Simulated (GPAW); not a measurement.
Al3Cu:

```xyz
4
Lattice="2.7784 0.0000 0.0000 0.0000 2.7784 0.0000 0.0000 0.0000 7.5134" Properties=species:S:1:pos:R:3 pbc="T T T"
Cu    0.0000    0.0000    0.0000
Al    1.3892    1.3892    5.8145
Al    1.3892    1.3892    1.6989
Al    0.0000    0.0000    3.7567
```

The cell comes from a database or a generator and needn't be the stable form of this composition.

- Program: GPAW 26.7.0
- Task: relaxation of cell and atoms
- Functional: PBEsol
- Potentials or basis: PAW data sets generated in the run's folder for this functional
- Cutoff: 600 eV
- Basis: pw
- k mesh: 8 × 8 × 3
- Occupations: fermi-dirac, width 0.05 eV
- Spin: no spin polarisation

At the start: pressure 1.6 GPa; volume 14.50 Å³/atom.

Task: Where does the relaxation end?

Result: Over 7 steps the energy falls by 4.0 meV/atom and the volume is 14.75 Å³/atom (+1.7 %); space group P4/mmm (No. 123, to 0.05 Å).

The path:
| step | energy change (eV) | largest force (eV/Å) | pressure (GPa) | volume (Å³) |
| --- | --- | --- | --- | --- |
| 1 | 0.0000 | 0.1526 | 1.62 | 58.00 |
| 2 | -0.0018 | 0.1428 | 1.47 | 58.09 |
| 3 | -0.0133 | 0.0045 | -0.30 | 59.24 |
| 4 | -0.0135 | 0.0018 | -0.23 | 59.20 |
| 5 | -0.0151 | 0.0053 | 0.23 | 58.92 |
| 6 | -0.0157 | 0.0033 | 0.30 | 58.89 |
| 7 | -0.0159 | 0.0141 | 0.17 | 58.98 |

Final structure:
```
Cu Al
1.0
     2.80904    0.00000    0.00000
     0.00000    2.80904    0.00000
     0.00000    0.00000    7.47495
Cu Al
1 3
Direct
  0.00000 0.00000 0.00000
  0.50000 0.50000 0.77794
  0.50000 0.50000 0.22206
  0.00000 0.00000 0.50000
```

Caveat: with this Cu data set, volumes or pressures lay over 1.5 % or 2 GPa off other programs in two to four cells of ten; the real-space grid changes only in steps as the cell moves.

The PBEsol cell relaxation behind this (4 atoms in its input) took 1.9 min (wall time) on one thread of Arm Neoverse V2. The host was shared, so the time is rough.
